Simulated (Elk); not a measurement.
LiCl:

```
CELL_PARAMETERS angstrom
0.00000 2.56477 2.56477
2.56477 0.00000 2.56477
2.56477 2.56477 0.00000
ATOMIC_POSITIONS crystal
Cl 0.50000 0.50000 0.50000
Li 0.00000 0.00000 0.00000
```

Base run:

- Program: Elk 11.2.3 (patched build)
- Functional: PBE
- Potentials or basis: APW+lo
- rgkmax: 8
- k mesh: 9 × 9 × 9
- Occupations: fermi-dirac, width 0.05 eV
- Spin: no spin polarisation

Its results: band gap on the k mesh 6.35 eV, direct.

After a change of settings the same cell gave: band gap on the k mesh 6.14 eV, direct. Which change was it?
A. functional from PBE to PBEsol
B. functional from PBE to TB-mBJ
C. functional from PBE to TB-mBJ; muffin-tin radii from Cl 2.2, Li 1.8 bohr to Li 1.8, Cl 2.2 bohr

A.

Not every run made on this cell is shown here.

Run times: 5 timed runs behind this (inputs of 2 atoms) took 5.1 to 29 s of wall time each (median 9.7 s), on 2 to 4 threads of AMD EPYC 7R43 (Zen 3) or Arm Neoverse V2. The hosts were shared with other jobs, which can slow a run.
